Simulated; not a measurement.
HCl (started from an entry of an open crystallographic database) with hydrogen sites as listed at its r2SCAN+rVV10 geometry, run at 4 levels of theory. Calculated for a static, non-magnetic cell.

The r2SCAN input:
```yaml
crystal:
  lattice:
    - [2.8727582878, -2.4493859031, 0.0]
    - [2.8727582878, 2.4493859031, 0.0]
    - [0.0, 0.0, 5.1202473692]
  atoms:
    - { symbol: H, position: [0.9368068079, 0.0631931921, 0.1766409228] }
    - { symbol: H, position: [0.0631931921, 0.9368068079, 0.6766409228] }
    - { symbol: Cl, position: [0.7515255139, 0.2484744861, -0.0066409228] }
    - { symbol: Cl, position: [0.2484744861, 0.7515255139, 0.4933590772] }
kpoints:
  mp_grid: { grid: [8, 8, 6] }
  band_path:
    path:
      - [0.0, 0.0, 0.0]
      - [0.5, 0.5, 0.0]
      - [0.5682575977, 0.4317424023, 0.0]
      - [0.4317424023, -0.4317424023, 0.0]
      - [0.0, 0.0, -0.5]
      - [0.4317424023, -0.4317424023, -0.5]
      - [0.5682575977, 0.4317424023, -0.5]
      - [0.5, 0.5, -0.5]
      - [0.5, 0.0, 0.0]
    npoints: 1
hamiltonian:
  xc: r2scan
scf:
  occupations: { method: fixed }
  n_extra_bands: 5
output:
  forces: true
  stress: true
  eigenvalues: true
  write_density: true
  write_potential: true
  elf: true
  volumetric_format: npy
```

Main results, then, where recorded, the levels near the gap in eV from the Fermi energy (columns number the bands from 0), one row a point of the path (Γ, Y, F₀, Δ₀, Z, B₀, G₀, T, S):
```
Crystal: 4 atoms, lattice volume = 72.057 Å³
Symmetry: 4 space group operations
Space group: Cmc21 (ITA 36)
```
```
Basis set: ecut = 500 eV, 1821 PW (Γ)
Bands: 13, of which v1, the nominal top of the filled ones, is band 8 counted from 1 (7 counted from 0)
k-points: 84 of 384 (time reversal used)
Free energy (F): -2201.255043 eV
Fermi energy:    -1.273984 eV
--- Forces (eV/Å), atoms counted from 1 ---
  atom   1  H       0.00000      0.02638    -0.02632
  atom   2  H       0.00000    -0.02638    -0.02632
  atom   3  Cl      0.00000    -0.03784      0.02635
  atom   4  Cl      0.00000      0.03784      0.02635
--- Stress (GPa, compression-positive) ---
        0.624049       0.000000       0.000000
        0.000000       0.464174       0.000000
        0.000000       0.000000       0.455755
  P = ⅓ Tr σ = 0.5147 GPa (5.147 kbar)
```
```tsv
band_5	band_6	band_7	band_8	band_9	band_10
-0.470	-0.462	0.000	6.441	7.712	8.406
-1.023	-0.835	-0.644	6.710	6.981	8.347
-1.102	-0.871	-0.615	6.906	7.205	8.522
-1.102	-0.871	-0.615	6.906	7.205	8.522
-0.965	-0.236	-0.236	8.646	8.646	9.658
-1.391	-1.137	-1.137	8.062	8.062	10.469
-1.391	-1.137	-1.137	8.062	8.062	10.469
-1.439	-1.219	-1.219	8.189	8.189	10.321
-1.338	-0.520	-0.457	8.371	8.746	10.597
```

With r2SCAN the gap is 6.44 eV and direct, at Γ.

Task: In the first input these blocks are replaced (the band path and keys that only write files left aside):
```yaml
kpoints:
  mp_grid: { grid: [6, 6, 4] }
hamiltonian:
  xc: hse06
```
What comes out?

Result:
```
Basis set: ecut = 420 eV, 1413 PW (Γ)
Bands: 13, of which v1, the nominal top of the filled ones, is band 8 counted from 1 (7 counted from 0)
k-points: 39 of 144 (time reversal used)
Exchange kernel: α = 0.2500, screened, ω = 0.2079 Å⁻¹, Wigner–Seitz truncation, v(0) = 1046.2866 eV·Å³, q-mesh 6×6×4
hybrid outer 1: dexx = +2.895e-3 eV, tail = 5.37e-6 eV
hybrid outer 2: dexx = +7.055e-8 eV, tail = 3.39e-9 eV, Δε = 8.41e-4 eV, ΔF = 3.06e-3 eV/Å
Free energy (F): -2194.071988 eV
Fermi energy:    -1.902189 eV
--- Forces (eV/Å), atoms counted from 1 ---
  atom   1  H       0.00000      0.09597    -0.09660
  atom   2  H       0.00000    -0.09597    -0.09660
  atom   3  Cl      0.00000    -0.13357      0.09663
  atom   4  Cl      0.00000      0.13357      0.09663
--- Stress (GPa, compression-positive) ---
        1.468006       0.000000       0.000000
        0.000000       0.824910       0.000000
        0.000000       0.000000       0.846492
  P = ⅓ Tr σ = 1.0465 GPa (10.465 kbar)
```
```tsv
band_5	band_6	band_7	band_8	band_9	band_10
-0.492	-0.432	0.000	7.271	8.820	9.333
-1.014	-0.830	-0.675	7.773	7.978	9.248
-1.097	-0.866	-0.645	7.977	8.212	9.422
-1.097	-0.866	-0.645	7.977	8.212	9.422
-0.961	-0.247	-0.247	9.628	9.628	10.682
-1.453	-1.136	-1.136	9.178	9.178	11.379
-1.453	-1.136	-1.136	9.178	9.178	11.379
-1.504	-1.223	-1.223	9.319	9.319	11.237
-1.356	-0.532	-0.460	9.538	9.841	11.426
```
HSE06 gives a direct gap of 7.27 eV at Γ. The mean pressure at these positions is +1.0 GPa, compression counted positive. The stress of a hybrid is loosely converged here.

PBE0. Against the first input these blocks differ (the band path and keys that only write files left aside):
```yaml
kpoints:
  mp_grid: { grid: [6, 6, 4] }
hamiltonian:
  xc: pbe0
```

```
Basis set: ecut = 420 eV, 1413 PW (Γ)
Bands: 13, of which v1, the nominal top of the filled ones, is band 8 counted from 1 (7 counted from 0)
k-points: 39 of 144 (time reversal used)
hybrid outer 1: dexx = +4.280e-3 eV, tail = 7.63e-6 eV
hybrid outer 2: dexx = +1.314e-7 eV, tail = 7.83e-9 eV, Δε = 1.11e-3 eV, ΔF = 2.92e-3 eV/Å
Free energy (F): -2194.508444 eV
Fermi energy:    -2.302833 eV
--- Forces (eV/Å), atoms counted from 1 ---
  atom   1  H       0.00000      0.10431    -0.10529
  atom   2  H       0.00000    -0.10431    -0.10529
  atom   3  Cl      0.00000    -0.13990      0.10526
  atom   4  Cl      0.00000      0.13990      0.10526
--- Stress (GPa, compression-positive) ---
        1.446121       0.000000       0.000000
        0.000000       0.787344       0.000000
        0.000000       0.000000       0.811655
  P = ⅓ Tr σ = 1.0150 GPa (10.150 kbar)
```
```tsv
band_5	band_6	band_7	band_8	band_9	band_10
-0.499	-0.430	0.000	8.022	9.598	10.100
-1.018	-0.833	-0.682	8.547	8.744	10.011
-1.103	-0.870	-0.652	8.752	8.981	10.185
-1.103	-0.870	-0.652	8.752	8.981	10.185
-0.970	-0.251	-0.251	10.401	10.401	11.464
-1.471	-1.146	-1.146	9.962	9.962	12.149
-1.471	-1.146	-1.146	9.962	9.962	12.149
-1.523	-1.234	-1.234	10.105	10.105	12.007
-1.370	-0.538	-0.464	10.328	10.626	12.199
```

The PBE0 gap is direct at Γ: 8.02 eV. With the atoms held, the mean pressure is +1.0 GPa (compression positive). (The program warns that its thresholds are loose for a hybrid's stress.)

Task: In the first input these blocks are replaced (the band path and keys that only write files left aside):
```yaml
kpoints:
  mp_grid: { grid: [6, 6, 4] }
hamiltonian:
  xc: hf
```
What comes out?

Result:
```
Basis set: ecut = 420 eV, 1413 PW (Γ)
Bands: 13, of which v1, the nominal top of the filled ones, is band 8 counted from 1 (7 counted from 0)
k-points: 39 of 144 (time reversal used)
hybrid outer 1: dexx = +2.107e-1 eV, tail = 1.50e-3 eV
hybrid outer 2: dexx = +1.119e-4 eV, tail = 7.90e-6 eV, Δε = 1.72e-2 eV, ΔF = 5.85e-2 eV/Å
hybrid outer 3: dexx = +1.552e-6 eV, tail = 7.85e-8 eV, Δε = 1.07e-3 eV, ΔF = 2.91e-3 eV/Å
hybrid outer 4: dexx = +5.646e-9 eV, tail = 2.16e-9 eV, Δε = 6.16e-5 eV, ΔF = 7.32e-5 eV/Å
Free energy (F): -2162.497434 eV
Fermi energy:    -5.488298 eV
--- Forces (eV/Å), atoms counted from 1 ---
  atom   1  H       0.00000      0.75129    -0.77524
  atom   2  H       0.00000    -0.75129    -0.77524
  atom   3  Cl      0.00000    -0.49827      0.77530
  atom   4  Cl      0.00000      0.49827      0.77530
--- Stress (GPa, compression-positive) ---
        2.792288       0.000000       0.000000
        0.000000       1.143575       0.000000
        0.000000       0.000000       1.341967
  P = ⅓ Tr σ = 1.7593 GPa (17.593 kbar)
```
```tsv
band_5	band_6	band_7	band_8	band_9	band_10
-0.625	-0.394	0.000	14.700	16.335	17.335
-1.098	-0.913	-0.850	15.556	15.718	16.415
-1.194	-0.950	-0.812	15.825	15.978	16.620
-1.194	-0.950	-0.812	15.825	15.978	16.620
-1.034	-0.315	-0.315	17.238	17.238	19.143
-1.777	-1.246	-1.246	17.319	17.319	18.971
-1.777	-1.246	-1.246	17.319	17.319	18.971
-1.839	-1.355	-1.355	17.445	17.445	18.895
-1.534	-0.629	-0.510	17.956	18.117	19.065
```
The Hartree-Fock gap is direct at Γ: 14.70 eV. With the atoms held, the mean pressure is +1.8 GPa (compression positive). (The program warns that its thresholds are loose for a hybrid's stress.)

Small level splittings and stresses of the hybrids carry the error of their coarser meshes.

Totals of different functionals can't be compared.

The meshes of the hybrids are coarse, so their gaps aren't converged to the digits shown.

Cost: 7 timed runs behind this (inputs of 4 atoms) took 7.6 s to 1.7 min of wall time each (median 68 s), on 2 threads of Arm Neoverse V1. Among them: PBE band structure, 7.6 s; r2SCAN single point, 14 s; r2SCAN+rVV10 relaxation, 68 s; PBE0 single point, 82 s; HSE06 single point, 84 s. Launch command: `dft run input.yaml --threads 2 --pin off --max-ram 2211MiB --backend cpu --events-out ev --progress --plain --runs-dir out`. The times give a sense of scale, and aren't a controlled comparison. The hosts were shared, and the program was a development build.
